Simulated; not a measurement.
## La3AlN: competing structures

Method: DFT PBE, scalar-relativistic, plane waves, PAW. Settings: cutoff 420 eV, Γ-centred meshes spaced at most about 0.3 Å⁻¹, and about 0.25 Å⁻¹ or finer for metals (2π included), Gaussian smearing. No spin polarisation.

The zero of energy is the elements' standard structures at the same level (N₂ as a molecule); no fitted shifts are applied.

All energies are static (0 K, no zero-point motion). Only the structures computed here compete, so a lower one can exist. A magnetic state wasn't ruled out in cells without spin, among them Pm-3m, P-6m2 at 25.8 Å³/atom, P-6m2 at 46.0 Å³/atom, P6/mmm, Cmmm.

Invented guesses and database cells were relaxed alike, and ends that match in structure were merged. ΔE counts from the first row. Coordination counts Al or La atoms around N (for each partner element, those within 1.25 times its shortest distance or 1.15 times the sum of covalent radii, where it is the nearest in units of that sum or under 1.3; a plus sign parts groups by distance over the sum of covalent radii). The ends were matched against large subsets of the Crystallography Open Database and the Materials Project, so a missing match doesn't prove that a structure is unreported.

```csv
#,reached from,type and space group,atoms,Å³/atom,coordination,ΔE (meV/atom),gap on mesh (eV),in databases,checks
1,a Materials Project cell,"antiperovskite, Pm-3m (No. 221)",5,26.5,N 6,0,0.00,Materials Project,no imaginary mode at Γ (other wave vectors untested)
2,random cell,P-6m2 (No. 187),5,25.8,N 2+3,434,0.00,no match,-
3,random cell,P-6m2 (No. 187),5,46.0,N 3+2,830,0.00,no match,-
4,random cell,P6/mmm (No. 191),5,28.4,N 2,1106,0.00,no match,-
5,random cell,Cmmm (No. 65),5,34.9,N 2,1349,0.00,no match,-
```

The lowest: Space group Pm-3m (No. 221), cubic, a = 5.095 Å. Around La lie 2 N at 2.55 Å, 4 Al at 3.60 Å and 8 La at 3.60 Å; around Al lie 12 La at 3.60 Å; around N lie 6 La at 2.55 Å. Its energy over the elements is −0.75 eV/atom. It lies below the elements, which doesn't yet make it stable against other compounds or structures. Materials Project cells can be hypothetical, and an observed structure of this formula, if there is one, may be missing.

```cif
data_structure
_symmetry_space_group_name_H-M 'Pm-3m'
_symmetry_Int_Tables_number 221
_cell_length_a 5.0950
_cell_length_b 5.0950
_cell_length_c 5.0950
_cell_angle_alpha 90.000
_cell_angle_beta 90.000
_cell_angle_gamma 90.000
_cell_volume 132.26
loop_
_atom_site_label
_atom_site_type_symbol
_atom_site_symmetry_multiplicity
_atom_site_Wyckoff_symbol
_atom_site_fract_x
_atom_site_fract_y
_atom_site_fract_z
_atom_site_occupancy
La1 La 3 c 0.50000 0.50000 0.00000 1
Al1 Al 1 a 0.00000 0.00000 0.00000 1
N1 N 1 b 0.50000 0.50000 0.50000 1
```

The second: Space group P-6m2 (No. 187), hexagonal, a = 3.544 Å, c = 11.875 Å. La on a site of symmetry 3m has 1 N at 2.51 Å, 3 Al at 3.24 Å, 6 La at 3.54 Å and 3 La at 3.99 Å; La on a site of symmetry -6m2 is surrounded by 6 La at 3.54 Å and 6 La at 3.99 Å; Al has 3 N at 2.05 Å and 6 La at 3.24 Å; N is surrounded by 3 Al at 2.05 Å and 2 La at 2.51 Å. Counting Al or La atoms around N, the first has N 6 and the second has N 2+3. Shaken at random and relaxed again, row 1 came back. Cells without such a test can be saddle points.

```
La Al N
1.0
     3.54354    0.00000    0.00000
    -1.77177    3.06879    0.00000
     0.00000    0.00000   11.87494
La Al N
3 1 1
Direct
  0.33333 0.66667 0.28837
  0.33333 0.66667 0.71163
  0.00000 0.00000 0.00000
  0.66667 0.33333 0.50000
  0.33333 0.66667 0.50000
```

Some candidate types were left out of the draw beforehand, so a known form may be missing.
